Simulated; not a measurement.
A run of the program is set up as follows.

File input.yaml:

```yaml
crystal:
  lattice:
    - [3.8414080139, 0.0, 0.0]
    - [0.0, 3.86271575, 0.0]
    - [-1.8189421445, 0.0, 6.5289594201]
  atoms:
    - { symbol: Ta, position: [0.35046927, 0.0, 0.20868547] }
    - { symbol: Ta, position: [0.64953073, 0.0, 0.79131453] }
    - { symbol: O, position: [0.5, 0.0, 0.5] }
    - { symbol: O, position: [0.81023943, 0.0, 0.12937875] }
    - { symbol: O, position: [0.18976057, 0.0, 0.87062125] }
    - { symbol: O, position: [0.3378757, 0.5, 0.20167071] }
    - { symbol: O, position: [0.6621243, 0.5, 0.79832929] }
hamiltonian:
  xc: revpbe
  pseudopotentials: { kind: paw }
kpoints:
  mp_grid: { grid: [7, 7, 4] }
scf:
  occupations: { method: fermi_dirac, width: 0.05 }
output:
  forces: true
  stress: true
  eigenvalues: true
relax:
  f_tol: 0.01
  max_steps: 40
  cell: { stress_tol: 0.05 }
```

Potentials or basis: built-in PAW.

Run with:

```sh
$ dft run input.yaml --threads 4 --pin off --max-ram 11264MiB --backend cpu --events-out ev --progress --plain --runs-dir out
```

Predict the relaxed cell.

a = 3.882 Å, b = 3.899 Å, c = 6.877 Å, α = 90.00°, β = 106.29°, γ = 90.00°.

What does it give for the relaxed volume?

14.27 Å³/atom.

What does it give for the space group after relaxing (to 0.05 Å)?

Cmmm (No. 65).

The path:
| step | energy change (eV) | largest force (eV/Å) | volume (Å³) |
| --- | --- | --- | --- |
| 1 | 0.0000 | 0.1085 | 96.88 |
| 2 | -0.0499 | 0.0295 | 100.19 |
| 3 | -0.0525 | 0.0184 | 99.83 |
| 4 | -0.0530 | 0.0064 | 99.81 |
| 5 | -0.0530 | 0.0045 | 99.82 |
| 6 | -0.0654 | 0.0041 | 99.82 |
| 7 | -0.0652 | 0.0011 | 99.92 |
| 8 | -0.0657 | 0.0011 | 99.92 |

Caveat: odd divisions of the mesh miss points on the zone boundary, where band edges often lie, so the gap on the mesh can be too wide; the plane-wave basis is chosen anew once the cell has moved, so the energies of steps on either side of that aren't comparable; the pressure holds a Pulay correction of +0.5 GPa for the finite cutoff; spin-orbit coupling is left out, which moves the levels of the heavy elements; the PAW data sets come from PBE, with cores solved anew for the run's functional, which leaves a small shift of forces and pressure.

The revPBE cell relaxation behind this (7 atoms in its input) took 47 s (wall time) on 4 threads of Arm Neoverse N1, with a peak memory of 0.51 GiB. The host was shared with other jobs. The program was a development build.
